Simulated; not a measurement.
**LaGaO3 (R-3c): a single-point run**

The task is a single-point run on LaGaO3 (R-3c). The structure is shown as the input types it.

Method: DFT PBE, scalar-relativistic, plane waves, PAW.

### Step 1. The starting structure

Symmetry: R-3c, No. 167, trigonal system. Conventional cell: a = 5.595 Å, b = 5.595 Å, c = 13.461 Å, α = 90.00°, β = 90.00°, γ = 120.00°. Around La (site symmetry 32) lie 3 O at 2.41 Å. Around Ga (site symmetry -3) lie 6 O at 2.00 Å. Around O (site symmetry 2) lie 2 Ga at 2.00 Å and 1 La at 2.41 Å.

As a file:

```cif
data_structure
_symmetry_space_group_name_H-M 'R-3c:H'
_symmetry_Int_Tables_number 167
_cell_length_a 5.5949
_cell_length_b 5.5949
_cell_length_c 13.4611
_cell_angle_alpha 90.000
_cell_angle_beta 90.000
_cell_angle_gamma 120.000
_cell_volume 364.92
loop_
_atom_site_label
_atom_site_type_symbol
_atom_site_symmetry_multiplicity
_atom_site_Wyckoff_symbol
_atom_site_fract_x
_atom_site_fract_y
_atom_site_fract_z
_atom_site_occupancy
La1 La 6 a 0.33333 0.66667 0.91667 1
Ga1 Ga 6 b 0.00000 0.00000 0.00000 1
O1 O 18 e 0.56884 0.00000 0.25000 1
```

### Step 2. The run

Contents of input.yaml:

```yaml
crystal:
  lattice:
    - [2.797457138908, 1.615112632195, 4.4870222705]
    - [-2.797457138908, 1.615112632195, 4.4870222705]
    - [0.0, -3.23022526439, 4.4870222705]
  atoms:
    - { symbol: La, position: [0.25, 0.25, 0.25] }
    - { symbol: La, position: [0.75, 0.75, 0.75] }
    - { symbol: Ga, position: [0.0, 0.0, 0.0] }
    - { symbol: Ga, position: [0.5, 0.5, 0.5] }
    - { symbol: O, position: [0.8188359655, 0.6811640345, 0.25] }
    - { symbol: O, position: [0.25, 0.8188359655, 0.6811640345] }
    - { symbol: O, position: [0.6811640345, 0.25, 0.8188359655] }
    - { symbol: O, position: [0.1811640345, 0.3188359655, 0.75] }
    - { symbol: O, position: [0.75, 0.1811640345, 0.3188359655] }
    - { symbol: O, position: [0.3188359655, 0.75, 0.1811640345] }
basis:
  ecutwfc: 420
  ecutrho_ratio: 1
kpoints:
  mp_grid: { grid: [6, 6, 6] }
hamiltonian:
  xc: pbe
scf:
  occupations: { method: gaussian, width: 0.05 }
  max_iter: 60
output:
  forces: true
  stress: true
```

The run is started by

```
$ dft run input.yaml --threads 4 --pin off --max-ram 8192MiB --backend cpu --events-out ev --progress --plain --runs-dir out
```

What happens when this is run?

The program finished normally, with warnings (cutoff below recommended). It gives a pressure of 15 GPa, which is large; a structure far from rest gives such values too, whatever the setting.

In the input, basis.ecutrho_ratio is 1. The grid or cutoff for the density and potential is too coarse for the wavefunction basis: a density holds Fourier components up to twice the waves' wavevector.

To check: set basis.ecutrho_ratio to 4.

Timing: one of the runs behind this, the PBE single point (10 atoms in its input), took 23 s of wall time on 4 threads of Arm Neoverse V1, with a peak memory of 0.82 GiB. The host was shared with other jobs. The program was a development build.
